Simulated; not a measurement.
## NaCNO: moving O off its site

NaCNO, Cm, a = 6.250 Å, b = 3.579 Å, c = 5.559 Å, β = 115.2°. The structure is a Materials Project entry; whether it is the stable form wasn't checked. The program: PBE+D3(BJ), PAW, 420 eV, Γ-centred 8×8×6 mesh on 4 atoms, Gaussian smearing 0.05 eV; no spin polarisation.

```yaml
crystal:
  lattice:
    - [3.10302, -1.78956, -0.36915]
    - [3.10302, 1.78956, -0.36915]
    - [-3.26233, 0.00000, 5.45407]
  atoms:
    - { symbol: Na, position: [0.99072, 0.99072, 0.48000] }
    - { symbol: C, position: [0.99786, 0.99786, 0.99232] }
    - { symbol: N, position: [0.16822, 0.16822, 0.22701] }
    - { symbol: O, position: [0.82320, 0.82320, 0.75067] }
```

Atom 4 (O) moves by x along the unit vector (0.577, 0.577, 0.577), with its periodic images; all else is held. y is the free energy of the cell over the start, F the force along the path summed over the moved atoms.

```tsv
x (Å)	y (meV)	F (eV/Å)
-0.450	?	?
-0.300	1184.2	6.61
-0.150	348.5	4.27
0.000	0.0	0.00
0.075	108.8	-3.00
0.150	464.0	-6.55
0.225	1102.5	-10.53
0.300	2047.8	-14.68
0.375	3299.2	-18.61
0.450	4821.0	-21.79
```

Problem. Fit y = c2 x² + c3 x³ + c4 x⁴ to the energies of the other rows, give the force constant, and predict energy and force of the missing row.

Solution. Least squares on the rows shown. y = 18948 x² + 16012 x³ − 11396 x⁴. The force constant is 2 c2 = 37.9 eV/Å² (for all images moving together, not for a lone atom). The force −dy/dx at the missing row is 3.17 eV/Å (computed 7.87). With a term in x⁵ added, the coefficient of x² becomes 18040, 5 % less, which shows how far this figure hangs on the form. At x = -0.450 the fit asked for gives 1910.6 meV. The run gave 2278.2 meV, so the fit is 367.6 meV too low, 7.6 % of the span of the series, against an rms of 10.5 meV on the fitted rows. The row lies outside the fitted range. With a term in x⁵ added, a fit to the same known rows predicts 2412.1 meV, so most of the miss is curvature that the known rows already hold.

Cost: 10 runs of about 2.5 core-minutes in all, on Arm Neoverse V2 (shared hosts).